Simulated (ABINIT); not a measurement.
## NbAl3 in ABINIT: convergence with cutoff

Input of the first run (cutoff 16.5 Ha); the others differ in this setting and in those tied to it:

File run.abi:

```
# Pseudopotentials
pp_dirpath "./"
pseudos "Nb.upf, Al.upf"

# Structure
acell 5.0768865549 5.0768865549 5.0768865549 Angstrom
rprim
    -0.3775902617     0.3775902617     0.8454887277
     0.3775902617    -0.3775902617     0.8454887277
     0.3775902617     0.3775902617    -0.8454887277
ntypat 2
znucl 41 13
natom 4
typat 1 2 2 2
xred
     0.0000000000     0.0000000000     0.0000000000
     0.2500000000     0.7500000000     0.5000000000
     0.7500000000     0.2500000000     0.5000000000
     0.5000000000     0.5000000000     0.0000000000

# Plane-wave basis
ecut 16.5

# k points
kptopt 1
ngkpt 7 7 7
nshiftk 1
shiftk 0.0 0.0 0.0

# Exchange and correlation
ixc 15

# Bands and occupations
nband 15
occopt 3
tsmear 0.1 eV

# SCF cycle
nstep 100
tolvrs 1.0e-10

# Output
iomode 3
prtwf 0
prtden 0
prteig 0
prtebands 0
```

Potentials or basis: PseudoDojo NC SR PBE v0.4 stringent.

The run is started by

```bash
$ abinit run.abi > log 2>&1
```

The cell comes from a database or a generator and needn't be the stable form of this composition.

Hardware: 1 thread of Arm Neoverse V1, on a shared host.

Task: The values tried are 16.5 Ha, 20.5 Ha, 24.5 Ha, 28.5 Ha, 35 Ha, 41 Ha, 47 Ha, 55.5 Ha, 65.5 Ha, loosest first. From which on does the pressure stay within 0.1 GPa of the tightest run that finished?

Result: From 41 Ha on.

```
 cutoff  energy less the tightest run, at zero smearing (meV/atom)  pressure (GPa)  SCF cycles  CPU time (s)  peak memory (GiB)
16.5 Ha                                                    1146.06          -24.69          10            38               0.07
20.5 Ha                                                     455.01          -12.95          10            51               0.08
24.5 Ha                                                     156.34           -4.71          10            74                0.1
28.5 Ha                                                      45.34           -0.20          10            89               0.11
  35 Ha                                                       3.74            2.35          10           140               0.14
  41 Ha                                                       0.48            2.71          10           170               0.17
  47 Ha                                                       0.39            2.72          10           190               0.18
55.5 Ha                                                       0.13            2.71          10           320               0.25
65.5 Ha                                                       0.00            2.72          10           350               0.28
```

Against the tightest run, the energy stays within 1 meV/atom from 41 Ha on. The tightest run that finished is the yardstick and may itself not be fully converged.

Caveat, for the tightest run too: the potentials were made for another functional, which shifts forces and pressure.
